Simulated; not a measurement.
Put In2Cu in P6/mmm (No. 191): In on 2c; Cu on 1b.

Theory: DFT PBE, scalar-relativistic, plane waves, PAW. Cutoff 420 eV, Γ-centred mesh, Gaussian smearing, no spin polarisation.

Energies over the elements count from the elements' standard structures at the same level, with no fitted energy shifts.

Problem. Which cell and coordinates does it relax to?

Solution.

Space group P6/mmm (No. 191). a = 5.085 Å, b = 5.085 Å, c = 2.972 Å, α = 90.00°, β = 90.00°, γ = 120.00°
```json
{"atom": "In", "site": "2c", "symmetry": "-6m2", "x": "0.3333", "y": "0.6667", "z": "0.0000"}
{"atom": "Cu", "site": "1b", "symmetry": "6/mmm", "x": "0.0000", "y": "0.0000", "z": "0.5000"}
```

In is surrounded by 5 In at 2.94–2.97 Å and 6 Cu at 3.29 Å; around Cu lie 2 Cu at 2.97 Å and 12 In at 3.29 Å. Another local minimum with the same sites may exist.

Problem. And its energy and gap?

Solution. The energy over the elements is +0.34 eV/atom and the gap on the 12×12×16 mesh of the 3-atom cell is 0 eV (a metal). A positive value: parting into the elements would lower its energy.

The last run used Gaussian smearing of 0.10 eV. Symmetry constrained the relaxation, so the result can be a saddle point. Another cell of In2Cu relaxed alike, in I4/mcm (a Materials Project cell), lies 212 meV/atom lower, so this cell isn't the stable form at this level.

Wall time of the runs, where recorded: PBE single point (3 atoms), 2.3 s; PBE cell relaxation (4 runs, 3 to 6 atoms), 9.2 s to 2.9 min each. They ran on one thread of Arm Neoverse V2. Launch command: `dft run input.yaml --threads 1 --pin off --max-ram 2560MiB --backend cpu --events-out ev --progress --plain --runs-dir out`. This isn't a like-for-like benchmark. The hosts were shared, so the times are rough. The program was a development build.
